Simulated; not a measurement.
# SiRu (Pm-3m): convergence with k mesh

Aim: find how far k mesh must go before the results for SiRu settle, at PBE+U. This setting moves, with any that are tied to it; all else stays.

Program: an electronic-structure code. These are calculated values, not measurements. Logs are shortened: lines on timing, memory, paths and dates and some standing lists are left out, and cuts for length are marked.

## Step 1: The crystal as given

Symmetry: Pm-3m, No. 221, cubic system. Conventional cell: a = 2.916 Å, b = 2.916 Å, c = 2.916 Å, α = 90.00°, β = 90.00°, γ = 90.00°. Ru (site symmetry m-3m) has 8 Si at 2.53 Å as nearest neighbours. Si (site symmetry m-3m) is surrounded by 8 Ru at 2.53 Å.

The cell comes from a database or a generator and needn't be the stable form of this composition.

## Step 2: With k mesh 3 × 3 × 3

input.yaml reads:

```yaml
crystal:
  lattice:
    - [2.91612407, 0.0, 0.0]
    - [0.0, 2.91612407, 0.0]
    - [0.0, 0.0, 2.91612407]
  atoms:
    - { symbol: Ru, position: [0.0, 0.0, 0.0] }
    - { symbol: Si, position: [0.5, 0.5, 0.5] }
hamiltonian:
  xc: pbe
  pseudopotentials: { kind: paw }
  hubbard: { sites: [{ species: Ru, l: d, u_eff: 1.0 }] }
kpoints:
  mp_grid: { grid: [3, 3, 3] }
scf:
  occupations: { method: methfessel_paxton, width: 0.05 }
output:
  forces: true
  stress: true
  eigenvalues: true
```

Potentials or basis: built-in PAW.

Command:

```bash
dft run input.yaml --threads 2 --pin off --max-ram 5632MiB --backend cpu --events-out ev --progress --plain --runs-dir out
```

Output:

```text
Warning: RAYON_NUM_THREADS=2 ignored (pool sized by the plan → 2); use --threads N
Ru: projections on atomic orbitals take those of the free atom [Ar 3d10] 4s2 4p6 4d7 5s1, of charge +0.00 (hamiltonian.pseudopotentials.projection_atoms); the dataset's partial waves leave at most 8.1e-6 of an orbital's norm unspanned inside its sphere
Si: projections on atomic orbitals take those of the free atom [Ne] 3s2 3p2, of charge +0.00 (hamiltonian.pseudopotentials.projection_atoms); the dataset's partial waves leave at most 6.1e-8 of an orbital's norm unspanned inside its sphere
Engine: dft, x86_64-unknown-linux-gnu
Pseudopotentials: kind: paw
Pseudopotential: Ru, paw, valence charge 16, recommended cutoff 420 eV (normal), Ru.paw
Pseudopotential: Si, paw, valence charge 4, recommended cutoff 420 eV (normal), Si.paw
Functional definition: PBE
  parameter kappa = 0.804
  parameter beta = 0.06672455060314922
  exchange = pbe_x(kappa = kappa, mu = beta*pi^2/3)
  correlation = pbe_c(beta = beta)
Crystal: 2 atoms, lattice volume = 24.798 Å³
Basis set: ecut = 420 eV, 461 PW (Γ), exchange–correlation on 40×40×40 points (8 copies of the dense FFT grid, shifted against one another)
Bands: 14, of which v1, the nominal top of the filled ones, is band 10 counted from 1 (9 counted from 0)
Symmetry: 48 space group operations
Space group: Pm-3m (ITA 221), of the structure as read, at distance tolerance 2.9e-5 Å
k-points: 4 of 27
Non-local potential: Ru, projectors of the file, l = 0: 3, l = 1: 2, l = 2: 2, l = 3: 1
Non-local potential: Si, projectors of the file, l = 0: 2, l = 1: 2, l = 2: 2
PAW form: soft (Blöchl's): semilocal exchange-correlation on the pseudo side does not see the compensation charge
PAW one-centre angular grid: Ru, 590 points (default); XC on 64 Gauss nodes
PAW one-centre angular grid: Si, 110 points (default); XC on 64 Gauss nodes
Initial density: superposition of atomic densities (chi_scale 0.1, normalization cell, long waves kept (reshape's long-wave potential 0.00 eV rms))
Initial wavefunctions: pseudopotential atomic-orbital guess
Functional: x = pbe(κ = 0.804, μ = 0.2195149727645171), c = pbe(β = 0.06672455060314922)
SCF iter   1: F=—  HF=-6515.314873 eV  |F-HF|=—  |Δ(HF+E_count)|=         —  Δρ=9.97e-2  dr2=2.60e0  ethr=3.10e-3  ⟨swp⟩=5.2  Hψ=297  notcnv=0
preconditioner: auto → none  [insulator: Δε(μ)=0.514 eV  Ē_g=9.026 eV  σ=0.050 eV  W_gap=1.00  n_scr=6 (ndim 8)  ℏωp=25.8 eV  f_vac=0.000  D(μ)=-0.00/eV (n_scr^D=0)  ε∞_Penn≈9.2]
SCF iter   2: F=—  HF=-6515.252489 eV  |F-HF|=—  |Δ(HF+E_count)|=   6.24e-2  S|Δr|=    0.00e0  Δρ=8.29e-2  dr2=2.40e0  ethr=3.10e-3  ⟨swp⟩=2.5  Hψ=148  notcnv=0
SCF iter   3: F=—  HF=-6514.745270 eV  |F-HF|=—  |Δ(HF+E_count)|=   5.07e-1  S|Δr|=    0.00e0  Δρ=2.26e-2  dr2=7.07e-2  ethr=3.10e-3  ⟨swp⟩=3.0  Hψ=129  notcnv=0
SCF iter   4: F=—  HF=-6514.732821 eV  |F-HF|=—  |Δ(HF+E_count)|=   1.24e-2  S|Δr|=    0.00e0  Δρ=2.86e-3  dr2=1.16e-3  ethr=3.53e-4  ⟨swp⟩=2.0  Hψ=120  notcnv=0
SCF iter   5: F=—  HF=-6514.732647 eV  |F-HF|=—  |Δ(HF+E_count)|=   1.73e-4  S|Δr|=    0.00e0  Δρ=1.50e-3  dr2=4.31e-4  ethr=5.81e-6  ⟨swp⟩=2.0  Hψ=98  notcnv=0
SCF iter   6: F=—  HF=-6514.732524 eV  |F-HF|=—  |Δ(HF+E_count)|=   1.23e-4  S|Δr|=    0.00e0  Δρ=4.44e-4  dr2=3.57e-5  ethr=2.16e-6  ⟨swp⟩=3.0  Hψ=95  notcnv=0
SCF iter   7: F=—  HF=-6514.732513 eV  |F-HF|=—  |Δ(HF+E_count)|=   1.09e-5  S|Δr|=    0.00e0  Δρ=6.44e-5  dr2=6.65e-7  ethr=1.79e-7  ⟨swp⟩=2.8  Hψ=91  notcnv=0
SCF iter   8: F=-6514.732513 eV  HF=-6514.732513 eV  |F-HF|=3.53e-9  |Δ(HF+E_count)|=   2.37e-7  S|Δr|=    0.00e0  Δρ=5.89e-6  dr2=5.79e-9  ethr=5.00e-10  ⟨swp⟩=5.0  Hψ=254  notcnv=0
SCF 1 converged in 8 iterations: F = -6514.732513 eV  dr2 = 5.79e-9
SCF converged after 8 iterations
Stability not checked: this state was not tested for a lower state beside it, because cold or Methfessel-Paxton smearing, or corrected tetrahedra, fill the levels in a way that the test cannot read (fill_not_monotonic; see scf.lower_state_search)
Free energy (F): -6514.732513 eV
Harris-Foulkes:  -6514.732513 eV  (|F-HF|=3.53e-9)
Internal energy: -6514.732513 eV  (E = F + TS)
E sigma→0 (E₀):  -6514.732513 eV
Fermi energy:    19.565812 eV
Step filling:    the computed levels leave a gap of 1.2563 eV = 25.1 smearing widths at the electron count; against every level under it full and every level over it empty, smearing changes F+E_penalty+E_count by +2.07e-68 meV and its σ→0 estimate by -1.62e-66 meV
--- Per-component energies (eV) ---
  E_band       = -64.180624
  E_kinetic    = 564.524204
  E_local      = -1653.180702  (includes V_loc(G=0)·N_el)
  E_nonlocal   = 368.088539
  E_hartree    = 587.309439
  E_xc         = -249.009019
  E_vxc        = -290.543908  (∫ρ·V_xc dr)
  E_hubbard    = 0.883153  (on-site DFT+U / exact-exchange correction)
  E_vhub       = -2.064782  (the Hubbard potential's part of the band-sum identity)
  E_paw        = -3974.498554  (= ΣΔE_a)
  E_vpaw       = -225.624063  (= ΣTr[D̂ρ^β])
  E_aug_tail   = -0.000214  (compensation charges beyond the density's cutoff)
  E_ewald      = -2158.849359
  E_smearing   = 0.000000  (= −TS)
  E_closure    = 0.000000  (closes the sum)
  Σ components = -6514.732513   (vs F -6514.732513, Δ=0.00e0)
--- Forces (eV/Å), atoms counted from 1 ---
  atom   1  Ru    -0.00000000     0.00000000     0.00000000
  atom   2  Si     0.00000000     0.00000000     0.00000000
  max |Σ_I F_I| component: 2.04e-30 eV/Å
--- Stress (GPa, compression-positive) ---
        2.938072      -0.000000       0.000000
       -0.000000       2.938072       0.000000
       -0.000000       0.000000       2.938072
  P = ⅓ Tr σ = 2.9381 GPa (29.381 kbar)
--- Band table (eV) ---
  k-point 0: bands = ["-52.9094", "-22.8653", "-22.8653", "-22.8653", "6.3647", "14.4791", "14.4791", "18.6797", "18.6797", "18.6797", "22.1794", "22.1794", "22.1794", "29.0251"]
  k-point 1: bands = ["-52.8925", "-23.0819", "-22.8460", "-22.8460", "8.3818", "13.1636", "15.2091", "16.6278", "16.6278", "18.9380", "20.3591", "25.8531", "25.8868", "25.8868"]
  k-point 2: bands = ["-52.8760", "-23.0574", "-23.0514", "-22.8269", "9.5376", "13.5356", "15.1152", "16.3978", "17.0388", "17.4250", "20.5888", "22.9742", "26.0360", "26.4566"]
  k-point 3: bands = ["-52.8589", "-23.0336", "-23.0271", "-23.0271", "10.5776", "13.4572", "13.4572", "17.6481", "17.9756", "17.9756", "20.1942", "23.3654", "23.3654", "27.6006"]
Occupation matrices written to <dir>
```

occupation_matrices:

```text
# The occupation matrices of the corrected shells as a run of the program 0.0.0 ended. An entry of
# hamiltonian.hubbard.sites starts from them by `starting_ns: <path of this file>`, where that key's refused
# combinations let it.
# Free energy -6514.732513 eV.
# projection_atom_Ru: [Ar 3d10] 4s2 4p6 4d7 5s1
# projection_atom_Si: [Ne] 3s2 3p2
format: dft-occupation-matrices/1
state: converged
spin: unpolarized
projectors: all-electron-ortho-atomic
projection_frame: null
lattice: # Å
  - [2.91612407, 0.0, 0.0]
  - [0.0, 2.91612407, 0.0]
  - [0.0, 0.0, 2.91612407]
atoms: # fractions of the lattice vectors
  - {symbol: Ru, position: [0.0, 0.0, 0.0]}
  - {symbol: Si, position: [0.5, 0.5, 0.5]}
sites: # a site counts the atoms from 0
  - {site: 0, l: d, shell: 4, starting_ns: [{spin: up, occupation_matrix: site0_d}]} # 7.662 electrons, filled orbitals 3
occupation_matrices: # on the real harmonics m = 0, +1, -1, ... of the Cartesian axes; of spinors up first
  site0_d:
    matrix:
      - [0.7050698444659809, -1.2791899695690158e-20, -1.3373019724450114e-19, -3.33323148974021e-18, -1.9410076374585826e-18]
      - [-1.212121169442406e-19, 0.806996129160776, 1.3792218330887725e-19, 4.044022142280452e-20, 1.0193744258128683e-19]
      - [-2.5309979995950695e-20, 1.3792218330887725e-19, 0.8069961291607761, -3.7047529124212674e-19, -1.3815721369942875e-22]
      - [1.8709389381902113e-18, -1.7640021307429637e-19, -3.7047529124212674e-19, 0.7050698444659812, 1.4138026385996015e-28]
      - [-8.56805464973078e-19, 1.0193744258128683e-19, -1.3815721369942875e-22, -1.0119220276421823e-18, 0.8069961291607756]
```

Run time: 1.5 s. Hardware: 2 threads of Intel Xeon at 2.50GHz (Skylake/Cascade Lake), shared host; peak memory 0.28 GiB.

Results:

| Quantity | Value |
| --- | --- |
| Free energy | -6514.7325 eV |
| Pressure | 2.9 GPa |
| Band gap on the k mesh | 1.26 eV, indirect (least direct gap 1.42 eV) |

## Step 3: With k mesh 4 × 4 × 4

Changes to input.yaml since step 2:

```diff
@@ -13,3 +13,3 @@
 kpoints:
-  mp_grid: { grid: [3, 3, 3] }
+  mp_grid: { grid: [4, 4, 4] }
 scf:
```

Potentials or basis: built-in PAW.

Command:

```bash
dft run input.yaml --threads 2 --pin off --max-ram 5632MiB --backend cpu --events-out ev --progress --plain --runs-dir out
```

Wall time 1.9 s (2 threads of Intel Xeon at 2.50GHz (Skylake/Cascade Lake), shared host); peak memory 0.28 GiB.

What came out:

- Free energy: -6514.6624 eV
- Pressure: 7.7 GPa
- Band gap on the k mesh: none (metal or under the smearing width)

## Step 4: With k mesh 5 × 5 × 5

Changes to input.yaml since step 3:

```diff
@@ -13,3 +13,3 @@
 kpoints:
-  mp_grid: { grid: [4, 4, 4] }
+  mp_grid: { grid: [5, 5, 5] }
 scf:
```

Command:

```bash
dft run input.yaml --threads 2 --pin off --max-ram 5632MiB --backend cpu --events-out ev --progress --plain --runs-dir out
```

Run time: 2 s. Hardware: 2 threads of Intel Xeon at 2.50GHz (Skylake/Cascade Lake), shared host; peak memory 0.28 GiB.

What came out:

- Free energy: -6514.8490 eV
- Pressure: 4.4 GPa
- Band gap on the k mesh: 0.68 eV, direct

## Step 5: With k mesh 7 × 7 × 7

Changes to input.yaml since step 4:

```diff
@@ -13,3 +13,3 @@
 kpoints:
-  mp_grid: { grid: [5, 5, 5] }
+  mp_grid: { grid: [7, 7, 7] }
 scf:
```

Command:

```bash
dft run input.yaml --threads 2 --pin off --max-ram 5632MiB --backend cpu --events-out ev --progress --plain --runs-dir out
```

Run time: 2.3 s. Hardware: 2 threads of Intel Xeon at 2.50GHz (Skylake/Cascade Lake), shared host; peak memory 0.29 GiB.

What came out:

- Free energy: -6514.8045 eV
- Pressure: 5.9 GPa
- Band gap on the k mesh: none (metal or under the smearing width)

## Step 6: With k mesh 8 × 8 × 8

Changes to input.yaml since step 5:

```diff
@@ -13,3 +13,3 @@
 kpoints:
-  mp_grid: { grid: [7, 7, 7] }
+  mp_grid: { grid: [8, 8, 8] }
 scf:
```

Potentials or basis: built-in PAW.

Command:

```bash
dft run input.yaml --threads 2 --pin off --max-ram 5632MiB --backend cpu --events-out ev --progress --plain --runs-dir out
```

It took 3 s on 2 threads of Intel Xeon at 2.50GHz (Skylake/Cascade Lake), shared host; peak memory 0.3 GiB.

Results (log left out):

```yaml
Free_energy: -6514.8565 eV
Pressure: 4.1 GPa
Band_gap_on_the_k_mesh: none (metal or under the smearing width)
```

## Step 7: With k mesh 10 × 10 × 10

Changes to input.yaml since step 6:

```diff
@@ -13,3 +13,3 @@
 kpoints:
-  mp_grid: { grid: [8, 8, 8] }
+  mp_grid: { grid: [10, 10, 10] }
 scf:
```

Command:

```bash
dft run input.yaml --threads 2 --pin off --max-ram 5632MiB --backend cpu --events-out ev --progress --plain --runs-dir out
```

It took 3.7 s on 2 threads of Intel Xeon at 2.50GHz (Skylake/Cascade Lake), shared host; peak memory 0.32 GiB.

It converged, with:

* Free energy: -6514.8570 eV
* Pressure: 4.7 GPa
* Band gap on the k mesh: none (metal or under the smearing width)

## Step 8: With k mesh 12 × 12 × 12

Changes to input.yaml since step 7:

```diff
@@ -13,3 +13,3 @@
 kpoints:
-  mp_grid: { grid: [10, 10, 10] }
+  mp_grid: { grid: [12, 12, 12] }
 scf:
```

Command:

```bash
dft run input.yaml --threads 2 --pin off --max-ram 5632MiB --backend cpu --events-out ev --progress --plain --runs-dir out
```

Wall time 4.3 s (2 threads of Intel Xeon at 2.50GHz (Skylake/Cascade Lake), shared host); peak memory 0.34 GiB.

The run converged. Its results:

* Free energy: -6514.8434 eV
* Pressure: 4.6 GPa
* Band gap on the k mesh: none (metal or under the smearing width)

## Step 9: With k mesh 15 × 15 × 15

Changes to input.yaml since step 8:

```diff
@@ -13,3 +13,3 @@
 kpoints:
-  mp_grid: { grid: [12, 12, 12] }
+  mp_grid: { grid: [15, 15, 15] }
 scf:
```

Potentials or basis: built-in PAW.

Command:

```bash
dft run input.yaml --threads 2 --pin off --max-ram 5632MiB --backend cpu --events-out ev --progress --plain --runs-dir out
```

It took 5.7 s on 2 threads of Intel Xeon at 2.50GHz (Skylake/Cascade Lake), shared host; peak memory 0.36 GiB.

Results (log left out):

```yaml
Free_energy: -6514.8486 eV
Pressure: 4.8 GPa
Band_gap_on_the_k_mesh: none (metal or under the smearing width)
```

## Step 10: The series at a glance

| k mesh | energy less the tightest run, at zero smearing (meV/atom) | pressure (GPa) | gap on the mesh (eV) | SCF cycles | CPU time (s) | peak memory (GiB) |
| --- | --- | --- | --- | --- | --- | --- |
| 3 × 3 × 3 | 58.00 | 2.94 | 1.256 | 8 | 2.4 | 0.28 |
| 4 × 4 × 4 | 93.36 | 7.69 | 0.000 | 9 | 3 | 0.28 |
| 5 × 5 × 5 | -0.23 | 4.35 | 0.677 | 7 | 3 | 0.28 |
| 7 × 7 × 7 | 22.08 | 5.94 | 0.000 | 7 | 3.8 | 0.29 |
| 8 × 8 × 8 | -3.98 | 4.08 | 0.000 | 8 | 4.7 | 0.3 |
| 10 × 10 × 10 | -4.18 | 4.75 | 0.000 | 8 | 6.6 | 0.32 |
| 12 × 12 × 12 | 2.61 | 4.61 | 0.000 | 7 | 7.9 | 0.34 |
| 15 × 15 × 15 | 0.00 | 4.77 | 0.000 | 7 | 10 | 0.36 |

Against the tightest run, the gap on the mesh stays within 0.01 eV from 7 × 7 × 7 on. Not settled before the last step: the energy (to 1 meV/atom), the pressure (to 0.1 GPa). Meshes of other sizes hit other points, so gaps and Fermi surfaces needn't settle smoothly. The tightest run that finished is the yardstick and may itself not be fully converged.

Caveats: U without spin polarisation on a metal has little footing; the U is typed as a test and isn't derived for this compound.
